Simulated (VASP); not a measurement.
NbRh:

```
CELL_PARAMETERS angstrom
2.84200 0.00000 0.00000
0.00000 2.84200 0.00000
0.00000 0.00000 3.80900
ATOMIC_POSITIONS crystal
Rh 0.50000 0.50000 0.50000
Nb 0.00000 0.00000 0.00000
```

* Program: VASP 6.6.1
* Task: relaxation of cell and atoms
* Functional: vdW-DF2
* Potentials or basis: VASP PAW PBE potentials, release 64 (Rh_pv, Nb_sv)
* Cutoff: 600 eV
* k mesh: 9 × 9 × 7
* Occupations: fermi-dirac, width 0.05 eV
* Spin: no spin polarisation

At the start: pressure 23.6 GPa; volume 15.38 Å³/atom.

Task: Where does the relaxation end?

Result: Over 11 steps the energy falls by 109.8 meV/atom and the volume is 17.00 Å³/atom (+10.5 %); space group P4/mmm (No. 123, to 0.05 Å).

The path:
| step | energy change (eV) | largest force (eV/Å) | pressure (GPa) | volume (Å³) |
| --- | --- | --- | --- | --- |
| 1 | 0.0000 | 0.0000 | 23.56 | 30.77 |
| 2 | 0.5127 | 0.0000 | -24.04 | 41.97 |
| 3 | -0.2179 | 0.0000 | -1.38 | 34.26 |
| 4 | -0.2189 | 0.0000 | -0.23 | 34.05 |
| 5 | -0.2189 | 0.0000 | 0.13 | 33.98 |
| 6 | -0.2195 | 0.0000 | 0.14 | 33.96 |
| 7 | -0.2195 | 0.0000 | 0.19 | 33.96 |
| 8 | -0.2196 | 0.0000 | 0.21 | 33.96 |
| 9 | -0.2196 | 0.0000 | 0.20 | 33.96 |
| 10 | -0.2195 | 0.0000 | -0.32 | 34.06 |
| 11 | -0.2196 | 0.0000 | 0.00 | 33.99 |

Final structure:
```yaml
crystal:
  lattice:
    - [2.92502, 0.00000, 0.00000]
    - [0.00000, 2.92502, 0.00000]
    - [0.00000, 0.00000, 3.97296]
  atoms:
    - { symbol: Rh, position: [0.50000, 0.50000, 0.50000] }
    - { symbol: Nb, position: [0.00000, 0.00000, 0.00000] }
```

Caveat: the PAW data sets were made with another functional, which shifts forces and pressure a little; the volume moved by +10 % from the deposited cell, more than functionals usually miss.

Timing: the vdW-DF2 cell relaxation behind this (2 atoms in its input) took 3.3 min of wall time on one MPI rank of Intel Xeon 6975P-C (Granite Rapids). Command: `mpirun -np 1 vasp_std > vasp.out`. The host was shared with other jobs, which can slow a run.
